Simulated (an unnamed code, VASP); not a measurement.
FePt3 (Isoferroplatinum): VASP beside the unnamed code

run.py

```python
from ase.calculators.vasp import Vasp
from ase.dft.bandgap import bandgap
from ase.io import read

atoms = read('FePt3.cif')
atoms.set_initial_magnetic_moments([0.0, 0.0, 0.0, 3.0])
calc = Vasp(
    directory='calc',
    xc='pbe',
    pp='PBE',
    setups='recommended',
    pp_version='54',
    prec='Accurate',
    encut=520,
    ediff=1e-07,
    ismear=0,
    sigma=0.02,
    lreal=False,
    lasph=True,
    nelm=150,
    algo='Fast',
    isif=2,
    lwave=False,
    lcharg=False,
    ispin=2,
    lorbit=11,
    lmaxmix=4,
    kpts=[7, 7, 7],
    gamma=True,
)
atoms.calc = calc

print('energy (eV):', atoms.get_potential_energy())
print('free energy (eV):', atoms.get_potential_energy(force_consistent=True))
print('forces (eV/A):')
print(atoms.get_forces())
print('stress (eV/A^3, Voigt):', atoms.get_stress())
print('Fermi level (eV):', calc.get_fermi_level())
print('moment (muB):', atoms.get_magnetic_moment())
print('site moments (muB):', atoms.get_magnetic_moments())
gap, top, bottom = bandgap(calc)
print('band gap (eV):', gap, 'from (spin, k, band)', top, 'to', bottom)
```

The input FePt3.cif:

```cif
data_FePt3
_cell_length_a 3.86400000
_cell_length_b 3.86400000
_cell_length_c 3.86400000
_cell_angle_alpha 90.00000000
_cell_angle_beta 90.00000000
_cell_angle_gamma 90.00000000
_space_group_name_H-M_alt 'P1'
_space_group_name_Hall 'P 1'
_space_group_IT_number 1
loop_
_space_group_symop_operation_xyz
'x,y,z'
loop_
_atom_site_label
_atom_site_type_symbol
_atom_site_symmetry_multiplicity
_atom_site_Wyckoff_symbol
_atom_site_fract_x
_atom_site_fract_y
_atom_site_fract_z
_atom_site_occupancy
Pt1 Pt 1 a 0.5000000000 0.5000000000 0.0000000000 1
Pt2 Pt 1 a 0.5000000000 0.0000000000 0.5000000000 1
Pt3 Pt 1 a 0.0000000000 0.5000000000 0.5000000000 1
Fe1 Fe 1 a 0.0000000000 0.0000000000 0.0000000000 1
```

File input.yaml:

```yaml
crystal:
  lattice:
    - [3.864, 0.0, 0.0]
    - [0.0, 3.864, 0.0]
    - [0.0, 0.0, 3.864]
  atoms:
    - { symbol: Pt, position: [0.5, 0.5, 0.0] }
    - { symbol: Pt, position: [0.5, 0.0, 0.5] }
    - { symbol: Pt, position: [0.0, 0.5, 0.5] }
    - { symbol: Fe, position: [0.0, 0.0, 0.0], spin: 3.0 }
hamiltonian:
  xc: pbe
  pseudopotentials: { kind: paw }
magnetization:
  spin_polarized: true
kpoints:
  mp_grid: { grid: [7, 7, 7] }
scf:
  occupations: { method: gaussian, width: 0.02 }
output:
  forces: true
  stress: true
  eigenvalues: true
  write_density: true
  write_potential: true
  elf: true
  volumetric_format: npy
```

Alike in both runs: task single point; functional PBE; k mesh 7 × 7 × 7; occupations gaussian, width 0.02 eV; collinear spin, ferromagnetic start.

|  | VASP | unnamed code |
| --- | --- | --- |
| version | VASP 6.6.1 | unnamed code |
| potentials or method | VASP PAW PBE potentials, release 54 (Pt, Fe) | unnamed-code PAW |
| plane-wave cutoff (eV) | 520 | 420 |
| valence electrons in the cell | 38 | 70 |

|  | VASP | unnamed code | unnamed code less VASP |
| --- | --- | --- | --- |
| gap on the k mesh at the Fermi level (eV) | none | none | - |
| pressure (GPa) | 9.1 | 9.7 | +0.60 |
| net moment per atom (μB) | 1.12 | 1.12 | +0.007 |
| size of the moment on the site where the two differ most (μB) | 3.23 | 3.28 | +0.050 |

Site moments also hang on the region over which each program counts them. A gap of «none» marks a metal or a gap that the smearing closes. The functional is the same, so the differences come from potentials, cutoffs and numerics. The two sets of potentials don't hold the same shells in valence.

The runs have no spin-orbit coupling, so splittings on Pt are missing.

Cost of the runs:

- unnamed code: 4.6 s of wall time on 2 threads of an AMD EPYC 7R43 (Zen 3), started by `dft run input.yaml --threads 2 --pin off --max-ram 5632MiB --backend cpu --events-out ev --progress --plain --runs-dir out`.

Each run was timed once on a host shared with other jobs, which can slow it. A time includes anything else that the run computed. The unnamed code was a development build. These times show the scale of the cost.
